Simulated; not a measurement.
**Relaxing PdSeO4**

Theory: DFT PBE, scalar-relativistic, plane waves, PAW. Cutoff 420 eV, Γ-centred k mesh, Gaussian smearing, no spin polarisation in the final step.

A relaxed cell is given with its space group left out.

```
Pd Se O
1.0
     3.95890   -3.25372    0.00000
     3.95890    3.25372    0.00000
    -1.19309    0.00000    7.81613
Pd Se O
2 2 8
Direct
  0.50000 0.00000 0.50000
  0.00000 0.50000 0.00000
  0.06603 0.93397 0.75000
  0.93397 0.06603 0.25000
  0.25361 0.11303 0.29125
  0.23462 0.80497 0.57827
  0.76538 0.19503 0.42173
  0.11303 0.25361 0.79125
  0.88697 0.74639 0.20875
  0.19503 0.76538 0.92173
  0.80497 0.23462 0.07827
  0.74639 0.88697 0.70875
```

Energies over the elements count from the elements' standard structures at the same level (O₂ as a molecule), with no empirical corrections.

Q: What space group does it have?

A: C2/c (No. 15). Conventional cell: a = 7.918 Å, b = 6.507 Å, c = 7.907 Å, β = 98.7°. Pd has 4 O at 2.02–2.03 Å; around Se lie 4 O at 1.69 Å; O on Wyckoff site f (4 atoms of the primitive cell) has 1 Se at 1.69 Å and 1 Pd at 2.03 Å; around O on Wyckoff site f (4 atoms of the primitive cell) lie 1 Se at 1.69 Å and 1 Pd at 2.02 Å.

Q: What is its formation energy per atom?

A: -0.479 eV/atom.

Q: Is it a metal?

A: No, the gap on the 6×6×4 mesh is 1.25 eV.

The final run used a 6×6×4 mesh on its 12-atom cell and 0.02 eV smearing.

Cost: 2 runs of about 6.3 core-minutes in all, on Arm Neoverse V1 (shared hosts).